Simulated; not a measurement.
Runs of the program on ScF3. The structure is cubic, space group Pm-3m (No. 221). Conventional cell: a = 4.012 Å, b = 4.012 Å, c = 4.012 Å, α = 90.00°, β = 90.00°, γ = 90.00°. Around Sc (site symmetry m-3m) lie 6 F at 2.01 Å. Around F (site symmetry 4/mmm) lie 2 Sc at 2.01 Å.

```tsv
task	level	potentials or basis	U	cell	cutoff (eV)	points for each segment of the path	hubbard projectors	double counting	gap on the mesh (eV)	pressure (GPa)	V0 of scaled cells (Å³/atom)	B0 (GPa)
equation of state	RPBE+D4	built-in PAW	-	as given	420	-	-	-	-	-	16.88	87
relaxation of cell and atoms	PBEsol+D3(BJ)	built-in PAW	-	relaxed	420	-	-	-	(a)	0.0	-	-
band structure	PBE	SPMS NC	-	as given	1007	14	-	-	6.46	3.6	-	-
equation of state	r2SCAN	built-in PAW	-	as given	500	-	-	-	-	-	16.37	98
equation of state	SVWN5	built-in PAW	-	as given	420	-	-	-	-	-	15.67	107
single point	PBE	built-in PAW	-	as given	350	-	-	-	(b)	3.6	-	-
band structure	r2SCAN+U	built-in PAW	Sc d U = 4.5 eV	as given	500	14	ortho-atomic (the default)	fll (the default)	8.27	5.0	-	-
```

Alike in all rows: no spin polarisation; k mesh 7 × 7 × 7; smearing fermi-dirac 0.05 eV.

Task: Estimate the missing entries.

Result: (a) 6.34; (b) 6.38.

Caveats: odd divisions of the mesh miss points on the zone boundary, where band edges often lie, so the gap on the mesh can be too wide (some runs); the PAW data sets come from PBE, with cores solved anew for the run's functional, which leaves a small shift of forces and pressure (some runs); the potentials were made for another functional, which shifts forces and pressure (some runs); the plane-wave basis is chosen anew once the cell has moved, so the energies of steps on either side of that aren't comparable (some runs); the PAW data sets were made with another functional, which shifts forces and pressure a little (some runs); the pressure holds a Pulay correction of +7.7 GPa for the finite cutoff (some runs); the cutoff lies under the one recommended for these potentials (some runs).

A k mesh can miss the band edges.

Wall times with 4 atoms in the input: PBE single point, 0.94 s; PBEsol+D3(BJ) cell relaxation, 3.1 s; SVWN5 equation of state, 8 s; r2SCAN+U band structure, 8.1 s; PBE band structure, 8.4 s; RPBE+D4 equation of state, 8.6 s; r2SCAN equation of state, 15 s. They ran on 2 threads of Arm Neoverse V1. This isn't a like-for-like benchmark. The hosts were shared, and the program was a development build.
